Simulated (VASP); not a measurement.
Input of a VASP 6.6.1 run:

The input INCAR:

```
ALGO = Normal
EDIFF = 1E-7
ENCUT = 900
GGA = PE
ISIF = 2
ISMEAR = -1
LASPH = True
LCHARG = False
LREAL = False
LWAVE = False
NELM = 80
PREC = Accurate
SIGMA = 0.05
```

KPOINTS

```
k-points
0
Gamma
  7 7 7
```

POSCAR

```
TlCl
1.0
    0.0000000000      3.2195507644      3.2195507644
    3.2195507644      0.0000000000      3.2195507644
    3.2195507644      3.2195507644      0.0000000000
Tl Cl
1 1
Direct
    0.0000000000      0.0000000000      0.0000000000
    0.5000000000      0.5000000000      0.5000000000
```

Contents of KPOINTS_OPT:

```
path GXWKGLUWLK,UX
10
line-mode
reciprocal
 0.0000000000  0.0000000000  0.0000000000  G
 0.5000000000  0.0000000000  0.5000000000  X

 0.5000000000  0.0000000000  0.5000000000  X
 0.5000000000  0.2500000000  0.7500000000  W

 0.5000000000  0.2500000000  0.7500000000  W
 0.3750000000  0.3750000000  0.7500000000  K

 0.3750000000  0.3750000000  0.7500000000  K
 0.0000000000  0.0000000000  0.0000000000  G

 0.0000000000  0.0000000000  0.0000000000  G
 0.5000000000  0.5000000000  0.5000000000  L

 0.5000000000  0.5000000000  0.5000000000  L
 0.6250000000  0.2500000000  0.6250000000  U

 0.6250000000  0.2500000000  0.6250000000  U
 0.5000000000  0.2500000000  0.7500000000  W

 0.5000000000  0.2500000000  0.7500000000  W
 0.5000000000  0.5000000000  0.5000000000  L

 0.5000000000  0.5000000000  0.5000000000  L
 0.3750000000  0.3750000000  0.7500000000  K

 0.6250000000  0.2500000000  0.6250000000  U
 0.5000000000  0.0000000000  0.5000000000  X
```

Potentials or basis: VASP PAW PBE potentials, release 64 (Tl_d_GW, Cl_GW).

The run is started by

```console
$ cat potpaw_PBE.64/Tl_d_GW/POTCAR potpaw_PBE.64/Cl_GW/POTCAR > POTCAR
$ mpirun -np 1 vasp_std > vasp.out
```

What does it give for the band gap on the k mesh?

2.72 eV, direct.

What does it give for the band gap along the path?

2.43 eV, direct.

Predict the pressure.

0.8 GPa.

Levels at the corners of the path, in eV from the valence-band top:
| point | band 8 | band 9 | band 10 | band 11 | band 12 | band 13 | band 14 | band 15 |
| --- | --- | --- | --- | --- | --- | --- | --- | --- |
| Γ | -4.01 | -1.83 | -1.83 | -1.83 | 6.92 | 6.92 | 6.92 | 8.92 |
| X | -3.52 | -3.03 | -2.28 | -2.28 | 5.01 | 6.24 | 6.24 | 6.52 |
| X | -3.52 | -3.03 | -2.28 | -2.28 | 5.01 | 6.24 | 6.24 | 6.52 |
| W | -4.13 | -2.66 | -2.66 | -0.93 | 4.41 | 5.06 | 5.06 | 9.80 |
| W | -4.13 | -2.66 | -2.66 | -0.93 | 4.41 | 5.06 | 5.06 | 9.80 |
| K | -4.22 | -2.82 | -2.05 | -1.33 | 4.39 | 4.98 | 5.58 | 8.23 |
| K | -4.22 | -2.82 | -2.05 | -1.33 | 4.39 | 4.98 | 5.58 | 8.23 |
| Γ | -4.01 | -1.83 | -1.83 | -1.83 | 6.92 | 6.92 | 6.92 | 8.92 |
| Γ | -4.01 | -1.83 | -1.83 | -1.83 | 6.92 | 6.92 | 6.92 | 8.92 |
| L | -5.00 | -1.66 | -1.66 | 0.00 | 2.43 | 4.77 | 4.77 | 9.45 |
| L | -5.00 | -1.66 | -1.66 | 0.00 | 2.43 | 4.77 | 4.77 | 9.45 |
| U | -4.22 | -2.82 | -2.05 | -1.33 | 4.39 | 4.98 | 5.58 | 8.23 |
| U | -4.22 | -2.82 | -2.05 | -1.33 | 4.39 | 4.98 | 5.58 | 8.23 |
| W | -4.13 | -2.66 | -2.66 | -0.93 | 4.41 | 5.06 | 5.06 | 9.80 |
| W | -4.13 | -2.66 | -2.66 | -0.93 | 4.41 | 5.06 | 5.06 | 9.80 |
| L | -5.00 | -1.66 | -1.66 | 0.00 | 2.43 | 4.77 | 4.77 | 9.45 |
| L | -5.00 | -1.66 | -1.66 | 0.00 | 2.43 | 4.77 | 4.77 | 9.45 |
| K | -4.22 | -2.82 | -2.05 | -1.33 | 4.39 | 4.98 | 5.58 | 8.23 |
| U | -4.22 | -2.82 | -2.05 | -1.33 | 4.39 | 4.98 | 5.58 | 8.23 |
| X | -3.52 | -3.03 | -2.28 | -2.28 | 5.01 | 6.24 | 6.24 | 6.52 |

Caveat: spin-orbit coupling is left out, which as a rule narrows the gap of such compounds by several tenths of an eV; the mesh misses the band edges, which the band path finds closer together. PBE gaps usually lie below the measured ones, often by a third to a half.

Cost: the PBE band structure behind this (2 atoms in its input) took 2.1 min of wall time on one MPI rank of Intel Xeon 6975P-C (Granite Rapids). The host was shared, so the time is rough.
